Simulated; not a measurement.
# Sb2Os: computed properties

Theory: DFT PBE, scalar-relativistic, plane waves, PAW.

Cutoff 420 eV; k points 6×6×12 on the computed 6-atom cell (Γ-centred); Gaussian smearing, width 0.02 eV; no spin polarisation.

The structure is relaxed at this level of theory with its symmetry kept.

```
Sb Os
1.0
     6.01505    0.00000    0.00000
     0.00000    6.76372    0.00000
     0.00000    0.00000    3.25433
Sb Os
4 2
Direct
  0.18163 0.35792 0.00000
  0.81837 0.64208 0.00000
  0.68163 0.14208 0.50000
  0.31837 0.85792 0.50000
  0.00000 0.00000 0.00000
  0.50000 0.50000 0.50000
```

```json
{
 "Space group": "Pnnm (No. 58)",
 "Volume per atom": "22.07 Å³",
 "Formation energy from the elements' standard states (uncorrected)": "+0.009 eV/atom",
 "Kohn–Sham band gap": "0.35 eV, indirect from R to (0.000, 0.000, 0.255)",
 "Löwdin character of the top 1 eV of the valence band": "Os 5d 58 %, Sb 5p 37 %",
 "Löwdin character of the lowest 1 eV of the conduction band": "Os 5d 60 %, Sb 5p 31 %",
 "Electron masses at the edge by Cartesian direction of the standard setting (m_e; degenerate bands sorted by energy; no spin-orbit coupling)": "x: 0.46; y: 2.4; z: 0.65",
 "Hole masses at the edge by Cartesian direction of the standard setting (m_e; degenerate bands sorted by energy; no spin-orbit coupling)": "x: 0.31, 0.31; y: 0.45, 0.45; z: 0.73, 0.73",
 "Bader charges (e)": "Sb (4 in the cell) 0.29, Os (2 in the cell) -0.57"
}
```

Spin-orbit coupling is left out, which matters for the bands of heavy elements.

Cost: 3 runs of about 7.3 core-minutes in all, on Arm Neoverse V1 (shared hosts).